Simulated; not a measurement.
A crystal relaxed with r2SCAN in a plane-wave code has space group Fm-3m (No. 225) and a = 8.043 Å.

| atom | site | x | y | z |
| --- | --- | --- | --- | --- |
| Xx | 8c | 0.2500 | 0.7500 | 0.7500 |
| Na | 4b | 0.5000 | 0.0000 | 0.0000 |
| Al | 4a | 0.0000 | 0.0000 | 0.0000 |
| H | 24e | 0.5000 | 0.7193 | 0.0000 |

With r2SCAN the valence top lies at X and the conduction bottom at Γ, 3.05 eV higher; the smallest vertical gap, at Γ, is 3.46 eV. With HSE06 the valence top lies at X and the conduction bottom at Γ, 3.49 eV higher; the smallest vertical gap, at Γ, is 3.94 eV. PBE gives an indirect gap of 2.45 eV, from X to Γ; the least direct gap is 2.88 eV at Γ. Meshes: r2SCAN 6×6×6, HSE06 4×4×4, PBE 6×6×6. r2SCAN's ε∞ is 3.0 in all directions.

Q: Which element is Xx?
A. Rb
B. K
C. Cs
D. Li

A: B. Xx is K: a 10-atom cell of K₂NaAlH₆ (Fm-3m) from a materials database. K is surrounded by 12 H at 2.85 Å; Na is surrounded by 6 H at 2.26 Å; Al is surrounded by 6 H at 1.76 Å; H is surrounded by 1 Al at 1.76 Å and 1 Na at 2.26 Å and 4 K at 2.85 Å.

Spin-unpolarised throughout; all numbers are computed.

The meshes of the hybrids are coarse, so their gaps aren't converged to the digits shown.

Time and hardware: 8 timed runs behind this (inputs of 10 atoms) needed 1.4 to 46 s of wall time each (median 7.5 s), on 4 threads of Intel Xeon Platinum 8175M (Skylake/Cascade Lake). Among them: PBE band structure, 2.2 s; HSE06 single point, 42 s. This isn't a like-for-like benchmark. The hosts were shared, so the times are rough. The program was a development build.
